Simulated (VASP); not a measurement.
# GaP (Imm2) in VASP: further runs

The runs below take GaP through relaxation of cell and atoms, with PBEsol.

Everything below comes from runs of VASP 6.6.1. Logs are shortened: lines on timing, memory, paths and dates and some standing lists are left out, and cuts for length are marked.

## 1. The structure

Symmetry: Imm2, No. 44, orthorhombic system. The conventional cell has a = 3.815 Å, b = 3.869 Å, c = 5.471 Å, α = 90.00°, β = 90.00°, γ = 90.00°. Ga (site symmetry mm2) has 4 P at 2.35 to 2.37 Å as nearest neighbours. Around P (site symmetry mm2) lie 4 Ga at 2.35 to 2.37 Å.

## 2. Relaxation of cell and atoms, PBEsol

Input file INCAR:

```
SYSTEM = GaP
PREC = Accurate
ENCUT = 600
EDIFF = 1E-6
ISMEAR = 0
SIGMA = 0.03
LREAL = .False.
LASPH = .True.
NELM = 80
ALGO = Normal
ISIF = 3
LWAVE = .False.
LCHARG = .False.
GGA = PS
IBRION = 2
NSW = 90
EDIFFG = -0.01
LATTICE_CONSTRAINTS = .FALSE. .FALSE. .TRUE.
```

Input file KPOINTS:

```
Automatic mesh
0
Gamma
  18 18 18
  0 0 0
```

Input file POSCAR:

```
GaP
1.0
    3.8688682900      0.0000000000      0.0000000000
    0.0000000000      5.4714060000      0.0000000000
    1.9344341400     -2.7357030000      1.9076438000
Ga P
1 1
Direct
    0.0000000000      0.0000000000      0.0000000000
    0.5000000000      0.2500000000      0.0000000000
```

Potentials or basis: VASP PAW PBE potentials, release 64 (Ga_d, P).

The run is started by

```sh
$ cat potpaw_PBE.64/Ga_d/POTCAR potpaw_PBE.64/P/POTCAR > POTCAR
$ mpirun -np 1 vasp_std > vasp.out
```

OUTCAR:

```text
SYSTEM = GaP
   PREC = Accurate
   ENCUT = 600
   EDIFF = 1E-6
   ISMEAR = 0
   LREAL = .False.
   LASPH = .True.
   NELM = 80
   ISIF = 3
   GGA = PS
   IBRION = 2
   NSW = 90
   EDIFFG = -0.01

 ion  position               nearest neighbor table
   1  0.000  0.000  0.000-   2 2.35   2 2.35   2 2.37   2 2.37
   2  0.500  0.250  0.000-   1 2.35   1 2.35   1 2.37   1 2.37

  LATTYP: Found a body centered orthorhombic cell.
 ALAT       =     3.8152876000
 B/A-ratio  =     1.0140436831
 C/A-ratio  =     1.4340743277

  Lattice vectors:

 A1 = (   1.9344341500,   2.7357030000,  -1.9076438000)
 A2 = (  -1.9344341500,   2.7357030000,   1.9076438000)
 A3 = (   1.9344341400,  -2.7357030000,   1.9076438000)

Analysis of symmetry for initial positions (statically):
=====================================================================
 Subroutine PRICEL returns:
 Original cell was already a primitive cell.

 Routine SETGRP: Setting up the symmetry group for a
 body centered orthorhombic supercell.

 Subroutine GETGRP returns: Found  4 space group operations
 (whereof  4 operations were pure point group operations)
 out of a pool of  8 trial point group operations.

The static configuration has the point symmetry C_2v.

Analysis of symmetry for dynamics (positions and initial velocities):
=====================================================================
 Subroutine PRICEL returns:
 Original cell was already a primitive cell.

 Routine SETGRP: Setting up the symmetry group for a
 body centered orthorhombic supercell.

 Subroutine GETGRP returns: Found  4 space group operations
 (whereof  4 operations were pure point group operations)
 out of a pool of  8 trial point group operations.

The dynamic configuration has the point symmetry C_2v.

 Subroutine INISYM returns: Found  4 space group operations
 (whereof  4 operations are pure point group operations),
 and found     1 'primitive' translations

----------------------------------------------------------------------------------------

                                     Primitive cell

  volume of cell :      40.3813

  direct lattice vectors                    reciprocal lattice vectors
     3.868868290  0.000000000  0.000000000     0.258473519  0.000000000 -0.262103438
     0.000000000  5.471406000  0.000000000     0.000000000  0.182768378  0.262103439
     1.934434140 -2.735703000  1.907643800     0.000000000  0.000000000  0.524206878

  length of vectors
     3.868868290  5.471406000  3.855542921     0.368112445  0.319534807  0.524206878

  position of ions in fractional coordinates (direct lattice)
     0.000000000  0.000000000  0.000000000
     0.500000000  0.250000000  0.000000000

  ion indices of the primitive-cell ions
   primitive index   ion index
                 1           1
                 2           2

----------------------------------------------------------------------------------------

 KPOINTS: Automatic mesh

Automatic generation of k-mesh.
 Grid dimensions read from file:
 generate k-points for:   18   18   18

 Generating k-lattice:

  Cartesian coordinates                     Fractional coordinates (reciprocal lattice)
     0.014359640  0.000000000 -0.014561302     0.055555556  0.000000000 -0.000000000
     0.000000000  0.010153799  0.014561302     0.000000000  0.055555556  0.000000000
     0.000000000  0.000000000  0.029122604     0.000000000  0.000000000  0.055555556

  Length of vectors
     0.020450691  0.017751934  0.029122604

  Shift w.r.t. Gamma in fractional coordinates (k-lattice)
     0.000000000  0.000000000  0.000000000

 Subroutine IBZKPT returns following result:
 ===========================================

 Found    865 irreducible k-points:

 Following reciprocal coordinates:
            Coordinates               Weight
  0.000000  0.000000  0.000000      1.000000
  0.055556  0.000000 -0.000000      4.000000
  0.111111  0.000000 -0.000000      4.000000
  0.166667  0.000000  0.000000      4.000000
  0.222222  0.000000 -0.000000      4.000000
  0.277778  0.000000  0.000000      4.000000
[... 16 lines left out ...]
 -0.333333  0.055556  0.000000      8.000000
 -0.277778  0.055556  0.000000      8.000000
 [... further k-points ...]
   k-points           NKPTS =    865   k-points in BZ     NKDIM =    865   number of bands    NBANDS=     13
   number of dos      NEDOS =    301   number of ions     NIONS =      2
   total plane-waves  NPLWV =  49152
   dimension x,y,z NGX =    32 NGY =   48 NGZ =   32
   dimension x,y,z NGXF=    64 NGYF=   96 NGZF=   64
   ions per type =               1   1
   NGX,Y,Z   is equivalent  to a cutoff of  13.75, 14.58, 13.80 a.u.
   NGXF,Y,Z  is equivalent  to a cutoff of  27.50, 29.17, 27.60 a.u.
 SYSTEM =  GaP
   PREC   = accura    normal or accurate (medium, high low for compatibility)
   ISTART =      0    job   : 0-new  1-cont  2-samecut
   ICHARG =      2    charge: 1-file 2-atom 10-const
   ISPIN  =      1    spin polarized calculation?
   LNONCOLLINEAR =      F non collinear calculations
   LSORBIT =      F    spin-orbit coupling
   LASPH  =      T    aspherical Exc in radial PAW
   ENCUT  =  600.0 eV  44.10 Ry    6.64 a.u.   7.73 10.93  7.70*2*pi/ulx,y,z
   NELM   =     80;   NELMIN=  2; NELMDL= -5     # of ELM steps
   EDIFF  = 0.1E-05   stopping-criterion for ELM
   LREAL  =      F    real-space projection
   EDIFFG = -.1E-01   stopping-criterion for IOM
   NSW    =     90    number of steps for IOM
   IBRION =      2    ionic relax: 0-MD 1-quasi-New 2-CG
   NFREE  =      1    steps in history (QN), initial steepest desc. (CG)
   ISIF   =      3    stress and relaxation
   ISYM   =      2    0-nonsym 1-usesym 2-fastsym
   POTIM  = 0.5000    time-step for ionic-motion
   TEBEG  =    0.0;   TEEND  =   0.0 temperature during run
   PSTRESS=    0.0 pullay stress
   NELECT =      18.0000    total number of electrons
   NUPDOWN=      -1.0000    fix difference up-down
   EMIN   =  10.00;   EMAX   =-10.00  energy-range for DOS
   EFERMI =   0.00;   METHOD = LEGACY
   ISMEAR =     0;   SIGMA  =   0.03  broadening in eV -4-tet -1-fermi 0-gaus
   EFERMI_NEDOS =   21; number of points for ismear=-14 and -15
   IALGO  =     38    algorithm
   IMIX   =      4    mixing-type and parameters
     AMIX     =   0.40;   BMIX     =  1.00
     AMIX_MAG =   1.60;   BMIX_MAG =  1.00
  volume/ion in A,a.u.               =      20.19       136.25
  Fermi-wavevector in a.u.,A,eV,Ry     =   1.250563  2.363222 21.278261  1.563908
  Thomas-Fermi vector in A             =   2.384551
   LORBIT       =      0    0 simple, 1 ext, 2 COOP (PROOUT), +10 PAW based schemes
   GGA     = PS    functional components
   LHFCALC =     F    Hartree Fock is set to
   AEXX    =    0.0000 exact exchange contribution
   IVDW    =     0    specifies the selected vdW correction
   LEPSILON=     F    determine dielectric tensor
   LRPA    =     F    only Hartree local field effects (RPA)
 conjugate gradient relaxation of ions
 non-spin polarized calculation
 Gauss-broadening in eV      SIGMA  =   0.03
  energy-cutoff  :      600.00
  volume of cell :       40.38
 maximum number of plane-waves:      1369
   NGX = 15   NGY = 21   NGZ = 15

--------------------------------------- Ionic step        1  -------------------------------------------

 number of electron      18.0000003 magnetization

 Free energy of the ion-electron system (eV)
  ---------------------------------------------------
  ext. energy  EPLUGINS =         0.00000000
  ---------------------------------------------------
  free energy    TOTEN  =        -9.92108050 eV

  energy without entropy =       -9.92108050  energy(sigma->0) =       -9.92108050

------------------------ aborting loop because EDIFF is reached ----------------------------------------

  FORCE on cell =-STRESS in cart. coord.  units (eV):
  Direction    XX          YY          ZZ          XY          YZ          ZX
  --------------------------------------------------------------------------------------
  -------------------------------------------------------------------------------------
  Total       -0.3743494     -0.1937310      0.2572353      0.0000000      0.0000000     -0.0000000
  in kB      -14.8527737     -7.6865157     10.2061265      0.0000000      0.0000000     -0.0000000
  external PRESSURE =      -4.1110543 kB  Pullay stress =       0.0000000 kB
[... 57 lines left out ...]
  energy  without entropy=       -9.9218437724  energy(sigma->0) =       -9.92184377

--------------------------------------- Ionic step        3  -------------------------------------------

 number of electron      18.0000003 magnetization

 Free energy of the ion-electron system (eV)
  ---------------------------------------------------
  ext. energy  EPLUGINS =         0.00000000
  ---------------------------------------------------
  free energy    TOTEN  =        -9.92200563 eV

  energy without entropy =       -9.92200563  energy(sigma->0) =       -9.92200563

 E-fermi :   4.7241     XC(G=0): -10.0131

 val. band max:        4.5938825769   @ k =   0.0000   0.0000   0.0000
 cond. band min:       6.0093918112   @ k =   0.4444   0.0000  -0.0000
 fundamental gap:      1.4155092343
 Fermi energy:         4.7241258424

 k-point     1 :       0.0000    0.0000    0.0000
  band No.  band energies     occupation
      1      -9.9895      2.00000
      2      -9.9883      2.00000
      3      -9.9878      2.00000
      4      -9.8887      2.00000
      5      -9.8881      2.00000
      6      -7.9616      2.00000
      7       4.5198      2.00000
      8       4.5284      2.00000
      9       4.5939      2.00000
     10       6.2789      0.00000
     11       8.3163      0.00000
     12       8.3869      0.00000
     13       8.4299      0.00000
[... 353 lines left out ...]
 k-point    24 :      -0.2778    0.0556    0.0000
  band No.  band energies     occupation
      1     -10.0740      2.00000
      2      -9.9465      2.00000
      3      -9.9457      2.00000
      4      -9.9110      2.00000
      5      -9.8735      2.00000
      6      -6.4175      2.00000
      7      -0.1122      2.00000
      8       2.3781      2.00000
      9       2.4708      2.00000
     10       6.4286      0.00000
     11       7.7148      0.00000
     12      11.7731      0.00000
     13      12.0904      0.00000

 [... further k-points ...]

------------------------ aborting loop because EDIFF is reached ----------------------------------------

  FORCE on cell =-STRESS in cart. coord.  units (eV):
  Direction    XX          YY          ZZ          XY          YZ          ZX
  --------------------------------------------------------------------------------------
  -------------------------------------------------------------------------------------
  Total       -0.3226926     -0.2513651      0.0053646      0.0000000      0.0000000     -0.0000000
  in kB      -12.7474785     -9.9297959      0.2119222      0.0000000      0.0000000     -0.0000000
  external PRESSURE =      -7.4884507 kB  Pullay stress =       0.0000000 kB
[... 17 lines left out ...]
  FREE ENERGIE OF THE ION-ELECTRON SYSTEM (eV)
  ---------------------------------------------------
  free  energy   TOTEN  =        -9.9220056252 eV

  energy  without entropy=       -9.9220056252  energy(sigma->0) =       -9.92200563

 reached required accuracy - stopping structural energy minimisation
```

Run time: 7.1 min. Hardware: 1 thread of Intel Xeon 6975P-C (Granite Rapids), shared host; peak memory 0.71 GiB.

Results:

```
Free energy                            : -9.9220 eV
Relaxed volume                         : 20.28 Å³/atom
Relaxed cell                           : a = 3.869 Å, b = 5.471 Å, c = 3.860 Å, α = 135.14°, β = 59.92°, γ = 90.00°
Space group after relaxing (to 0.05 Å) : F-43m (No. 216)
Energy gained by relaxing              : 0.5 meV/atom
Ionic steps                            : 3
Pressure after relaxing                : -0.7 GPa
Band gap on the k mesh                 : 1.42 eV, indirect (least direct gap 1.69 eV)
```

Stress tensor (GPa, compression positive):
```
-1.27  0.00  0.00
 0.00 -0.99  0.00
 0.00  0.00  0.02
```

The path:
| step | energy change (eV) | largest force (eV/Å) | pressure (GPa) | volume (Å³) |
| --- | --- | --- | --- | --- |
| 1 | 0.0000 | 0.1037 | -0.41 | 40.38 |
| 2 | -0.0008 | 0.0415 | -0.91 | 40.63 |
| 3 | -0.0009 | 0.0009 | -0.75 | 40.56 |

Final structure:
```yaml
crystal:
  lattice:
    - [3.86887, 0.00000, 0.00000]
    - [0.00000, 5.47141, 0.00000]
    - [1.93443, -2.73570, 1.91599]
  atoms:
    - { symbol: Ga, position: [0.00000, 0.00064, 0.00000] }
    - { symbol: P, position: [0.50000, 0.24936, 0.00000] }
```

Caveat: the PAW data sets were made with another functional, which shifts forces and pressure a little.

## 3. Relaxation of cell and atoms, PBEsol

This run uses another cell than the first one, of 20.28 Å³/atom, 1.004 times its volume.

Edit INCAR of step 2 so:

```diff
@@ -3,3 +3,3 @@
 ENCUT = 600
-EDIFF = 1E-6
+EDIFF = 1E-7
 ISMEAR = 0
@@ -16,3 +16,3 @@
 NSW = 90
-EDIFFG = -0.01
+EDIFFG = -0.005
 LATTICE_CONSTRAINTS = .FALSE. .FALSE. .TRUE.
```

KPOINTS is that of step 2.

Input file POSCAR:

```
GaP                                     
1.0
    3.8688682900      0.0000000000      0.0000000000
    0.0000000000      5.4714060000      0.0000000000
    1.9344341400     -2.7357030000      1.9159863791
  Ga              P             
     1     1
Direct
     0.0000000000000000    0.0006446709512971    0.0000000000000000
     0.5000000000000000    0.2493553290487029    0.0000000000000000
```

Potentials or basis: VASP PAW PBE potentials, release 64 (Ga_d, P).

The run is started by

```sh
$ cat potpaw_PBE.64/Ga_d/POTCAR potpaw_PBE.64/P/POTCAR > POTCAR
$ mpirun -np 1 vasp_std > vasp.out
```

Run time: 4 min. Hardware: 1 thread of Intel Xeon 6975P-C (Granite Rapids), shared host; peak memory 0.71 GiB.

The run converged. Its results:

```
Free energy             : -9.9220 eV
Pressure after relaxing : -0.8 GPa
Band gap on the k mesh  : 1.42 eV, indirect (least direct gap 1.69 eV)
```

Stress tensor (GPa, compression positive):
```
-1.30  0.00  0.00
 0.00 -1.02  0.00
 0.00  0.00 -0.01
```

Final structure:
```cif
data_structure
_symmetry_space_group_name_H-M 'P 1'
_symmetry_Int_Tables_number 1
_cell_length_a 3.8689
_cell_length_b 5.4714
_cell_length_c 3.8597
_cell_angle_alpha 135.137
_cell_angle_beta 59.921
_cell_angle_gamma 90.000
_cell_volume 40.56
loop_
_atom_site_label
_atom_site_type_symbol
_atom_site_fract_x
_atom_site_fract_y
_atom_site_fract_z
_atom_site_occupancy
Ga1 Ga 0.00000 0.00064 0.00000 1
P1 P 0.50000 0.24936 0.00000 1
```

Levels at points of the mesh, in eV from the valence-band top:
```
           k point  band 5  band 6  band 7  band 8  band 9  band 10  band 11  band 12  band 13
(0.00, 0.00, 0.00)  -14.48  -12.56   -0.07   -0.07    0.00     1.69     3.72     3.79     3.84
(0.50, 0.00, 0.00)  -14.46   -9.56   -6.83   -2.76   -2.76     1.46     1.66    10.47    10.48
(0.00, 0.50, 0.00)  -14.47  -10.45   -6.72   -1.20   -1.19     1.49     4.58     4.58     8.02
(0.50, 0.50, 0.00)  -14.47  -10.49   -6.74   -1.18   -1.11     1.58     4.60     4.67     8.06
(0.00, 0.00, 0.50)  -14.46   -9.58   -6.87   -2.79   -2.67     1.47     1.73    10.47    10.51
```

Caveat: the relaxation stopped at its first step, so nothing moved; the PAW data sets were made with another functional, which shifts forces and pressure a little. A k mesh can miss the band edges.
